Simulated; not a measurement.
Wanted: the native input for a run.

- Task: projected density of states
- Functional: LDA
- Potentials or basis: built-in PAW
- Cutoff: 420 eV (not typed: the program's choice for these potentials)
- k mesh: 10 × 10 × 10
- Occupations: fermi-dirac, width 0.05 eV
- Spin: collinear spin, ferromagnetic start
- Starting moments: [3.0, 0.0, 0.0] μB
- Hubbard terms: Fe d U = 3 eV
- Hubbard projectors: ortho-atomic (the default)
- Double counting: fll (the default)

The system is FeO2.

```
Fe O
1.0
     1.49585    0.86363    4.92114
    -1.49585    0.86363    4.92114
     0.00000   -1.72726    4.92114
Fe O
1 2
Direct
  0.50000 0.50000 0.50000
  0.23208 0.23208 0.23208
  0.76792 0.76792 0.76792
```

The cell comes from a database or a generator and needn't be the stable form of this composition.

These files were run (other wordings do the same):

input.yaml

```yaml
crystal:
  lattice:
    - [1.4958539147, 0.8636316603, 4.9211385085]
    - [-1.4958539147, 0.8636316603, 4.9211385085]
    - [0.0, -1.7272633207, 4.9211385085]
  atoms:
    - { symbol: Fe, position: [0.5, 0.5, 0.5], spin: 3.0 }
    - { symbol: O, position: [0.232084, 0.232084, 0.232084] }
    - { symbol: O, position: [0.767916, 0.767916, 0.767916] }
hamiltonian:
  xc: lda
  pseudopotentials: { kind: paw }
  hubbard: { sites: [{ species: Fe, l: d, u_eff: 3.0 }] }
magnetization:
  spin_polarized: true
kpoints:
  mp_grid: { grid: [10, 10, 10] }
scf:
  occupations: { method: fermi_dirac, width: 0.05 }
  n_extra_bands: 7
output:
  forces: true
  stress: true
  eigenvalues: true
  dos: { projected: true, de: 0.05, nscf_kmesh: { grid: [15, 15, 15] } }
```

Potentials or basis: built-in PAW.

Run with:

```bash
$ dft run input.yaml --threads 2 --pin off --max-ram 5632MiB --backend cpu --events-out ev --progress --plain --runs-dir out
```

It gave:

The pressure is -24.3 GPa, the largest force is 1.740 eV/Å and the band gap on the k mesh is 0.55 eV, indirect (least direct gap 0.83 eV). The net moment is 2.00 μB per cell. The absolute moment is 2.70 μB per cell and the site moments are Fe +2.11; O -0.16 μB.

Caveat: the magnetic or orbital state may not be the lowest; the pressure holds a Pulay correction of +0.9 GPa for the finite cutoff; a cell with one magnetic atom can't hold antiferromagnetic order, which such compounds often take; the PAW data sets come from PBE, with cores solved anew for the run's functional, which leaves a small shift of forces and pressure; forces of over 1 eV/Å show positions far from the minimum, so gaps and moduli don't describe the material at rest; the density of states is complete only up to the lowest level of the last band computed.

It took 6.3 min on 2 threads of Arm Neoverse V1, with other jobs on the host, peak memory 2.2 GiB.
